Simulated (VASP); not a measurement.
# HfH2 (I4/mmm) in VASP: notebook

The runs below take HfH2 through single point, with PBEsol.

Everything below comes from runs of VASP 6.6.1. Logs are shortened: lines on timing, memory, paths and dates and some standing lists are left out, and cuts for length are marked.

### Step 1. Starting point

It takes space group I4/mmm (No. 139, tetragonal). The conventional cell has a = 3.478 Å, b = 3.478 Å, c = 4.361 Å, α = 90.00°, β = 90.00°, γ = 90.00°. Around Hf (site symmetry 4/mmm) lie 8 H at 2.05 Å. H (site symmetry -4m2) has 4 Hf at 2.05 Å and 2 H at 2.18 Å as nearest neighbours.

### Step 2. Single point, PBEsol

File INCAR:

```
PREC = Accurate
ENCUT = 520
EDIFF = 1E-6
ISMEAR = 1
SIGMA = 0.15
LREAL = False
LASPH = True
NELM = 100
ALGO = Normal
ISIF = 2
LWAVE = False
LCHARG = False
GGA = PS
NBANDS = 13
ADDGRID = False
```

File KPOINTS:

```
Automatic mesh
0
Gamma
  14 14 14
```

File POSCAR:

```
HfH2
1.0
   -1.7390000000      1.7390000000      2.1805000000
    1.7390000000     -1.7390000000      2.1805000000
    1.7390000000      1.7390000000     -2.1805000000
Hf H
1 2
Direct
    0.0000000000      0.0000000000      0.0000000000
    0.2500000000      0.7500000000      0.5000000000
    0.7500000000      0.2500000000      0.5000000000
```

Potentials or basis: VASP PAW PBE potentials, release 64 (Hf_pv, H_s).

On the command line:

```
$ cat potpaw_PBE.64/Hf_pv/POTCAR potpaw_PBE.64/H_s/POTCAR > POTCAR
$ mpirun -np 1 vasp_std > vasp.out
```

OUTCAR:

```text
PREC = Accurate
   ENCUT = 520
   EDIFF = 1E-6
   ISMEAR = 1
   LREAL = False
   LASPH = True
   NELM = 100
   ISIF = 2
   GGA = PS

 Found    244 irreducible k-points:

 Following reciprocal coordinates:
            Coordinates               Weight
  0.000000  0.000000  0.000000      1.000000
  0.071429  0.000000 -0.000000      8.000000
  0.142857  0.000000 -0.000000      8.000000
  0.214286  0.000000 -0.000000      8.000000
  0.285714  0.000000  0.000000      8.000000
  0.357143  0.000000 -0.000000      8.000000
   k-points           NKPTS =    244   k-points in BZ     NKDIM =    244   number of bands    NBANDS=     13
   number of dos      NEDOS =    301   number of ions     NIONS =      3
   total plane-waves  NPLWV =  13824
   dimension x,y,z NGX =    24 NGY =   24 NGZ =   24
   dimension x,y,z NGXF=    48 NGYF=   48 NGZF=   48
   ions per type =               1   2
   NGX,Y,Z   is equivalent  to a cutoff of  12.14, 12.14, 12.14 a.u.
   NGXF,Y,Z  is equivalent  to a cutoff of  24.28, 24.28, 24.28 a.u.
 SYSTEM =  unknown system
   PREC   = accura    normal or accurate (medium, high low for compatibility)
   ISTART =      0    job   : 0-new  1-cont  2-samecut
   ICHARG =      2    charge: 1-file 2-atom 10-const
   ISPIN  =      1    spin polarized calculation?
   LNONCOLLINEAR =      F non collinear calculations
   LSORBIT =      F    spin-orbit coupling
   LASPH  =      T    aspherical Exc in radial PAW
   ENCUT  =  520.0 eV  38.22 Ry    6.18 a.u.   6.11  6.11  6.11*2*pi/ulx,y,z
   NELM   =    100;   NELMIN=  2; NELMDL= -5     # of ELM steps
   EDIFF  = 0.1E-05   stopping-criterion for ELM
   LREAL  =      F    real-space projection
   EDIFFG = 0.1E-04   stopping-criterion for IOM
   NSW    =      0    number of steps for IOM
   IBRION =     -1    ionic relax: 0-MD 1-quasi-New 2-CG
   NFREE  =      0    steps in history (QN), initial steepest desc. (CG)
   ISIF   =      2    stress and relaxation
   ISYM   =      2    0-nonsym 1-usesym 2-fastsym
   POTIM  = 0.5000    time-step for ionic-motion
   TEBEG  =    0.0;   TEEND  =   0.0 temperature during run
   PSTRESS=    0.0 pullay stress
   NELECT =      12.0000    total number of electrons
   NUPDOWN=      -1.0000    fix difference up-down
   EMIN   =  10.00;   EMAX   =-10.00  energy-range for DOS
   EFERMI =   0.00;   METHOD = LEGACY
   ISMEAR =     1;   SIGMA  =   0.15  broadening in eV -4-tet -1-fermi 0-gaus
   EFERMI_NEDOS =   21; number of points for ismear=-14 and -15
   IALGO  =     38    algorithm
   IMIX   =      4    mixing-type and parameters
     AMIX     =   0.40;   BMIX     =  1.00
     AMIX_MAG =   1.60;   BMIX_MAG =  1.00
  volume/ion in A,a.u.               =       8.79        59.33
  Fermi-wavevector in a.u.,A,eV,Ry     =   1.259109  2.379372 21.570088  1.585357
  Thomas-Fermi vector in A             =   2.392686
   LORBIT       =      0    0 simple, 1 ext, 2 COOP (PROOUT), +10 PAW based schemes
   GGA     = PS    functional components
   LHFCALC =     F    Hartree Fock is set to
   AEXX    =    0.0000 exact exchange contribution
   IVDW    =     0    specifies the selected vdW correction
   LEPSILON=     F    determine dielectric tensor
   LRPA    =     F    only Hartree local field effects (RPA)
 non-spin polarized calculation
 Methfessel and Paxton  Order N= 1 SIGMA  =   0.15
  energy-cutoff  :      520.00
  volume of cell :       26.38
 maximum number of plane-waves:       740
   NGX = 13   NGY = 13   NGZ = 13

 number of electron      11.9999999 magnetization

 Free energy of the ion-electron system (eV)
  ---------------------------------------------------
  ext. energy  EPLUGINS =         0.00000000
  ---------------------------------------------------
  free energy    TOTEN  =       -18.83988418 eV

  energy without entropy =      -18.84047123  energy(sigma->0) =      -18.84007986

 E-fermi :   5.2414     XC(G=0): -11.5315

 val. band max:        5.2259872817   @ k =   0.0714   0.0714  -0.0000
 cond. band min:       5.2797902532   @ k =  -0.0714   0.4286   0.0714
 fundamental gap:      0.0538029715
 Fermi energy:         5.2414298688

 k-point     1 :       0.0000    0.0000    0.0000
  band No.  band energies     occupation
      1     -25.7038      2.00000
      2     -25.7038      2.00000
      3     -25.6468      2.00000
      4      -6.0356      2.00000
      5       3.9800      2.00000
      6       4.7465      2.00003
      7       4.7465      2.00003
      8       5.5310     -0.01989
      9       7.0747     -0.00000
     10       8.4117      0.00000
     11      16.6096      0.00000
     12      17.0543      0.00000
     13      17.0543      0.00000

 k-point     2 :       0.0714    0.0000   -0.0000
  band No.  band energies     occupation
      1     -25.7251      2.00000
      2     -25.7095      2.00000
      3     -25.6570      2.00000
      4      -5.8944      2.00000
      5       3.0066      2.00000
      6       4.8108      2.00038
      7       5.2002      1.44611
      8       6.2876     -0.00000
      9       7.0315     -0.00000
     10       8.3105      0.00000
     11      15.6518      0.00000
     12      17.3560      0.00000
     13      17.6616      0.00000

 k-point     3 :       0.1429    0.0000   -0.0000
  band No.  band energies     occupation
      1     -25.7996      2.00000
      2     -25.7256      2.00000
      3     -25.6697      2.00000
      4      -5.4905      2.00000
      5       1.8621      2.00000
      6       4.9383      2.01494
      7       5.4813     -0.04622
      8       7.0076     -0.00000
      9       7.6930     -0.00000
     10       8.1987     -0.00000
     11      14.5136      0.00000
     12      17.6582      0.00000
     13      18.2081      0.00000

 k-point     4 :       0.2143    0.0000   -0.0000
  band No.  band energies     occupation
      1     -25.9139      2.00000
      2     -25.7488      2.00000
      3     -25.6790      2.00000
      4      -4.8859      2.00000
      5       0.9318      2.00000
      6       4.9605      2.02356
      7       5.7635     -0.00001
      8       7.2526     -0.00000
      9       7.8157     -0.00000
     10       9.3892      0.00000
     11      13.7051      0.00000
     12      17.2932      0.00000
     13      17.7542      0.00000

 k-point     5 :       0.2857    0.0000    0.0000
  band No.  band energies     occupation
      1     -26.0394      2.00000
      2     -25.7743      2.00000
      3     -25.6872      2.00000
      4      -4.1960      2.00000
      5       0.2873      2.00000
      6       4.8143      2.00043
      7       5.9180     -0.00000
      8       7.8833     -0.00000
      9       7.9362     -0.00000
     10      10.2258      0.00000
     11      13.6724      0.00000
     12      15.3448      0.00000
     13      17.6895      0.00000

 k-point     6 :       0.3571    0.0000   -0.0000
  band No.  band energies     occupation
      1     -26.1503      2.00000
      2     -25.7972      2.00000
      3     -25.6941      2.00000
      4      -3.5958      2.00000
      5      -0.0148      2.00000
      6       4.6141      2.00000
      7       5.8928     -0.00000
      8       8.3592      0.00000
      9       8.7651      0.00000
     10      10.1839      0.00000
     11      13.0555      0.00000
     12      15.2703      0.00000
     13      17.6856      0.00000

 [... further k-points ...]

------------------------ aborting loop because EDIFF is reached ----------------------------------------

  FORCE on cell =-STRESS in cart. coord.  units (eV):
  Direction    XX          YY          ZZ          XY          YZ          ZX
  --------------------------------------------------------------------------------------
  -------------------------------------------------------------------------------------
  Total       -0.8409241     -0.8409241     -1.0682576      0.0000000      0.0000000      0.0000000
  in kB      -51.0801452    -51.0801452    -64.8890348      0.0000000      0.0000000      0.0000000
  external PRESSURE =     -55.6831084 kB  Pullay stress =       0.0000000 kB

 VOLUME and BASIS-vectors are now :
 -----------------------------------------------------------------------------
  energy-cutoff  :      520.00
  volume of cell :       26.38
      direct lattice vectors                 reciprocal lattice vectors
    -1.739000000  1.739000000  2.180500000     0.000000000  0.287521564  0.229305205
     1.739000000 -1.739000000  2.180500000     0.287521564  0.000000000  0.229305205
     1.739000000  1.739000000 -2.180500000     0.287521564  0.287521564  0.000000000

 POSITION                                       TOTAL-FORCE (eV/Angst)
 -----------------------------------------------------------------------------------
      0.00000      0.00000      0.00000        -0.000000      0.000000     -0.000000
      1.73900     -0.00000      1.09025        -0.000000     -0.000000      0.000000
     -0.00000      1.73900      1.09025         0.000000     -0.000000     -0.000000
 -----------------------------------------------------------------------------------
    total drift:                                0.000000      0.000000      0.000000

  FREE ENERGIE OF THE ION-ELECTRON SYSTEM (eV)
  ---------------------------------------------------
  free  energy   TOTEN  =       -18.8398841819 eV

  energy  without entropy=      -18.8404712266  energy(sigma->0) =      -18.84007986
```

It took 18 s on 1 thread of Intel Xeon 6975P-C (Granite Rapids), shared host; peak memory 0.2 GiB.

These settings aren't checked as converged: the numbers below hold their error.

What came out:

| Item | Value |
| --- | --- |
| Free energy | -18.8399 eV |
| Pressure | -5.6 GPa |
| Band gap on the k mesh | none (metal or under the smearing width) |

Caveat: the PAW data sets were made with another functional, which shifts forces and pressure a little.

### Step 3. Single point, PBEsol

INCAR, as its differences from that of step 2:

```diff
@@ -1,2 +1,2 @@
-PREC = Accurate
+PREC = Low
 ENCUT = 520
```

KPOINTS is that of step 2.

POSCAR is that of step 2.

Potentials or basis: VASP PAW PBE potentials, release 64 (Hf_pv, H_s).

On the command line:

```
$ cat potpaw_PBE.64/Hf_pv/POTCAR potpaw_PBE.64/H_s/POTCAR > POTCAR
$ mpirun -np 1 vasp_std > vasp.out
```

OUTCAR:

```text
PREC = Low
   ENCUT = 520
   EDIFF = 1E-6
   ISMEAR = 1
   LREAL = False
   LASPH = True
   NELM = 100
   ISIF = 2
   GGA = PS

 Found    244 irreducible k-points:

 Following reciprocal coordinates:
            Coordinates               Weight
  0.000000  0.000000  0.000000      1.000000
  0.071429  0.000000 -0.000000      8.000000
  0.142857  0.000000 -0.000000      8.000000
[... 176 lines left out ...]

  FORCE on cell =-STRESS in cart. coord.  units (eV):
  Direction    XX          YY          ZZ          XY          YZ          ZX
  --------------------------------------------------------------------------------------
  -------------------------------------------------------------------------------------
  Total       -0.8343057     -0.8343057     -1.0658413      0.0000000     -0.0000000     -0.0000000
  in kB      -50.6781286    -50.6781286    -64.7422660      0.0000000     -0.0000000     -0.0000000
  external PRESSURE =     -55.3661744 kB  Pullay stress =       0.0000000 kB

 VOLUME and BASIS-vectors are now :
 -----------------------------------------------------------------------------
  energy-cutoff  :      520.00
  volume of cell :       26.38
      direct lattice vectors                 reciprocal lattice vectors
    -1.739000000  1.739000000  2.180500000     0.000000000  0.287521564  0.229305205
     1.739000000 -1.739000000  2.180500000     0.287521564  0.000000000  0.229305205
     1.739000000  1.739000000 -2.180500000     0.287521564  0.287521564  0.000000000

 POSITION                                       TOTAL-FORCE (eV/Angst)
 -----------------------------------------------------------------------------------
      0.00000      0.00000      0.00000        -0.000000     -0.000000      0.000000
      1.73900     -0.00000      1.09025         0.000000     -0.000000     -0.000000
     -0.00000      1.73900      1.09025        -0.000000      0.000000     -0.000000
 -----------------------------------------------------------------------------------
    total drift:                                0.000000      0.000000      0.000000

  FREE ENERGIE OF THE ION-ELECTRON SYSTEM (eV)
  ---------------------------------------------------
  free  energy   TOTEN  =       -18.8394219496 eV

  energy  without entropy=      -18.8400089164  energy(sigma->0) =      -18.83961761
```

It took 15 s on 1 thread of Intel Xeon 6975P-C (Granite Rapids), shared host; peak memory 0.18 GiB.

These settings aren't checked as converged: the numbers below hold their error.

Results:

| Property | Result |
| --- | --- |
| Free energy | -18.8394 eV |
| Pressure | -5.5 GPa |
| Band gap on the k mesh | none (metal or under the smearing width) |

Caveat: the PAW data sets were made with another functional, which shifts forces and pressure a little.

### Step 4. Single point, PBEsol

INCAR, as its differences from that of step 3:

```diff
@@ -1,2 +1,2 @@
-PREC = Low
+PREC = Normal
 ENCUT = 520
```

KPOINTS is that of step 3.

POSCAR is that of step 3.

On the command line:

```
$ cat potpaw_PBE.64/Hf_pv/POTCAR potpaw_PBE.64/H_s/POTCAR > POTCAR
$ mpirun -np 1 vasp_std > vasp.out
```

Wall time 15 s (1 thread of Intel Xeon 6975P-C (Granite Rapids), shared host); peak memory 0.19 GiB.

The run converged, but some of its settings lie outside the range that counts as converged, so its numbers aren't taken as properties of the crystal.

What came out:

- Free energy: -18.8399 eV
- Pressure: -5.6 GPa
- Band gap on the k mesh: none (metal or under the smearing width)

Caveat: the PAW data sets were made with another functional, which shifts forces and pressure a little.

### Step 5. For comparison

An earlier run on the cell as given: functional PBE; potentials or basis VASP PAW PBE potentials, release 64 (Hf_pv, H); cutoff 520 eV; k mesh 11 × 11 × 11; occupations fermi-dirac, width 0.05 eV; no spin polarisation.

- Pressure: -1.3 GPa
- Band gap on the k mesh: none (metal or under the smearing width)
